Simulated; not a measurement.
**Calculated with an electronic-structure code: Sr2AlPd2, settings compared**

Run with:

```bash
dft run input.yaml --threads 1 --pin off --max-ram 2560MiB --backend cpu --events-out ev --progress --plain --runs-dir out
```

Input:

```yaml
crystal:
  lattice:
    - [-5.156753, 0.0, 2.992546]
    - [5.156753, 0.0, 2.992546]
    - [0.0, 7.715646, 2.992546]
  atoms:
    - { symbol: Sr, position: [0.30638, 0.6416, 0.09872] }
    - { symbol: Sr, position: [0.74032, 0.4051, 0.90128] }
    - { symbol: Sr, position: [0.3916, 0.55638, 0.59872] }
    - { symbol: Sr, position: [0.1551, 0.99032, 0.40128] }
    - { symbol: Pd, position: [0.74642, 0.069, 0.24458] }
    - { symbol: Pd, position: [0.31358, 0.991, 0.75542] }
    - { symbol: Pd, position: [0.819, 0.99642, 0.74458] }
    - { symbol: Pd, position: [0.741, 0.56358, 0.25542] }
    - { symbol: Al, position: [0.0, 0.0, 0.0] }
    - { symbol: Al, position: [0.75, 0.25, 0.5] }
  symmetry: { tolerance: 0.0003 }
kpoints:
  mp_grid: { grid: [4, 4, 4], shift: [0, 0, 0] }
magnetization:
  spin_polarized: false
scf:
  occupations: { method: fermi_dirac }
hamiltonian:
  pseudopotentials: { kind: paw }
  xc: pbe
basis:
  ecutwfc: 420
output:
  forces: true
  stress: true
  eigenvalues: true
```

Origin of the cell: a database entry, scaled a little.

The smearing width isn't typed, so it takes its default of 0.1 eV.

Output of this run (shortened):

```
SCF iter   1: F=—  HF=-43149.947656 eV  Δρ=2.46e-3  dr2=1.40e-2  defer=1
SCF iter   2: F=—  HF=-43149.961761 eV  Δρ=2.19e-3  dr2=1.78e-2
SCF iter   3: F=—  HF=-43149.959818 eV  Δρ=9.45e-4  dr2=3.87e-3
SCF iter   4: F=—  HF=-43149.959232 eV  Δρ=3.36e-4  dr2=3.25e-4
SCF iter   5: F=—  HF=-43149.959189 eV  Δρ=1.62e-4  dr2=8.41e-5
SCF iter   6: F=—  HF=-43149.959396 eV  Δρ=3.61e-5  dr2=5.80e-6
SCF iter   7: F=—  HF=-43149.959395 eV  Δρ=7.70e-6  dr2=2.32e-7
SCF iter   8: F=-43149.959395 eV  HF=-43149.959395 eV  Δρ=2.55e-6  dr2=2.77e-8
SCF 1 converged in 8 iterations: F = -43149.959395 eV  dr2 = 2.77e-8
SCF converged after 8 iterations
Free energy (F): -43149.959395 eV
Harris-Foulkes:  -43149.959395 eV  (|F-HF|=1.34e-8)
Internal energy: -43149.791633 eV  (E = F + TS)
E sigma→0 (E₀):  -43149.875514 eV
Entropy (-TS):   -0.167762 eV (-16.776 meV/atom)
Fermi energy:    10.988192 eV
--- Per-component energies (eV) ---
  E_band       = -1450.232230
  E_kinetic    = 3094.579711
  E_local      = -14442.132274  (includes V_loc(G=0)·N_el)
  E_nonlocal   = 1696.081484
  E_hartree    = 5625.977653
  E_xc         = -1451.425572
  E_vxc        = -1557.537608  (∫ρ·V_xc dr)
  E_paw        = -26716.441578  (= ΣΔE_a)
  E_vpaw       = -1493.167078  (= ΣTr[D̂ρ^β])
  E_aug_tail   = 0.000818  (compensation charges beyond the density's cutoff)
  E_ewald      = -10956.431877
  E_smearing   = -0.167762  (= −TS)
  Σ components = -43149.959395   (vs F -43149.959395, Δ=0.00e0)
--- Forces (eV/Å), atoms counted from 1 ---
  atom   1  Sr    -0.032688     0.007551    -0.022692
  atom   2  Sr     0.032688    -0.007551    -0.022692
  atom   3  Sr     0.032688     0.007551    -0.022692
[… 2 lines left out …]
  atom   6  Pd    -0.031468     0.025059    -0.049980
  atom   7  Pd    -0.031468    -0.025059    -0.049980
  atom   8  Pd     0.031468     0.025059    -0.049980
  atom   9  Al     0.000000     0.000000     0.145366
  atom  10  Al    -0.000000     0.000000     0.145366
  max |Σ_I F_I| component: 4.12e-5 eV/Å
--- Stress (GPa, compression-positive) ---
        2.865409       0.000000       0.000000
        0.000000       3.714006       0.000000
        0.000000       0.000000       2.959702
  P = ⅓ Tr σ = 3.1797 GPa (31.797 kbar)
```

The same input was run again with these changes:

1. `accuracy` default → low; `scf.eigensolver.kind` default → davidson; `basis.precision` default → f64
2. `scf.lower_state_search` default → standard; `hamiltonian.xc` pbe → pbesol
3. `scf.occupations.method` fermi_dirac → gaussian; `scf.occupations.width` default → 0.005; `kpoints.mp_grid.grid` [4, 4, 4] → [6, 6, 6]
4. `total_charge` default → -1; `hamiltonian.hubbard` default → { sites: [{ species: Pd, l: d, u_eff: 5.0 }], double_counting: fll }

| run | end | SCF iterations | P (GPa) | max force component (eV/Å) | moment (μB) | ΔE(σ→0) (meV/atom) |
| --- | --- | --- | --- | --- | --- | --- |
| base | converged | 8 | 3.18 | 0.145 | – | 0 |
| 1 | converged | 8 | 3.18 | 0.145 | – | 0.00 |
| 2 | converged | 7 | 0.15 | 0.031 | – | – |
| 3 | converged | 7 | 3.21 | 0.099 | – | 0.01 |
| 4 | converged | 10 | – | 0.316 | – | – |

Energies are compared only where functional, datasets, charge and starting cell are the same.

Caveats of the base run: the k mesh is coarse if the cell is a metal.

Run 4: charged cell with a uniform background, whose pressure depends on convention; no moments, though an odd count or open d shells may carry them.

The base run took 26 s on 1 thread of Arm Neoverse V1 (shared host), peak memory 0.53 GiB, from the program's own first density.
